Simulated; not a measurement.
# CoO2: all-electron results

```yaml
crystal:
  lattice:
    - [2.82080, 0.00000, 0.00000]
    - [-1.41040, 2.44288, 0.00000]
    - [0.00000, 0.00000, 4.24030]
  atoms:
    - { symbol: Co, position: [0.00000, 0.00000, 0.00000] }
    - { symbol: O, position: [0.33333, 0.66667, 0.20000] }
    - { symbol: O, position: [0.66667, 0.33333, 0.80000] }
```

Atoms are numbered in the order listed.

The cell comes from COD entry 1522027, which wasn't checked; take it as a given geometry.

Semilocal functionals without U often leave such compounds metallic or with too small a gap, and the real magnetic order may differ.

The magnetic state is the one reached from the start moments; no search over orders was made, so it needn't be the ground state.

All numbers are computed: DFT, PBE, all-electron LAPW, scalar-relativistic; DFT, PBE, PAW with the program's default frozen-core files, scalar-relativistic; DFT, PBE, all-electron PAW with datasets made for the crystal, scalar-relativistic.

For LAPW: a Γ-centred 17×17×10 k mesh, Fermi–Dirac smearing of 0.05 eV, basis error target 0.5 meV/atom, spin-polarised from start moments Co1 2 μB. PAW takes a cutoff of 420 eV at this cell. The crystal-made all-electron datasets (AE datasets) take a cutoff of 540 eV at this cell. The runs share mesh, smearing and spin set-up. Values come from LAPW unless marked.

| Item | Value |
| --- | --- |
| Löwdin charges (with 0.10 e of the cell spilling out of the atomic basis, so their sizes and signs hang on that basis) | Co1 1.33, O2 -0.61 e |
| Moment of the cell | 0.69 μB |
| Pressure at this cell | 13.37 GPa |
| Moments in the spheres | Co1 0.50, O2 0.08 μB |
| Largest force | 1.391 eV/Å on O2 |
| Bader charges (from the PAW run) | Co1 +1.54, O2 -0.77 e |
| Density of states at the Fermi level (0.2 eV bin) | 2.27 states/eV per cell |
| Stress xx, yy, zz (compression positive) | 12.19, 12.19, 15.73 GPa |
| Volume per atom | 65.7 bohr³ |

**Question.** Band gap: what does the calculation give?

**Answer.** none: bands cross the Fermi level, a metal.

**Question.** Contact hyperfine fields (crystal-made datasets): what does the calculation give?

**Answer.** Co1 -1.2, O2 1.1 T, core polarisation included, positive along the moment of the spin-up electrons.

Timing: 3 timed runs behind this (inputs of 3 atoms) took 54 s to 5.1 min of wall time each, on one thread of Arm Neoverse V2. Launch command: `dft run input.yaml --threads 1 --pin off --max-ram 6144MiB --backend cpu --events-out ev --progress --plain --runs-dir out`. The hosts were shared with other jobs. The program was a development build.
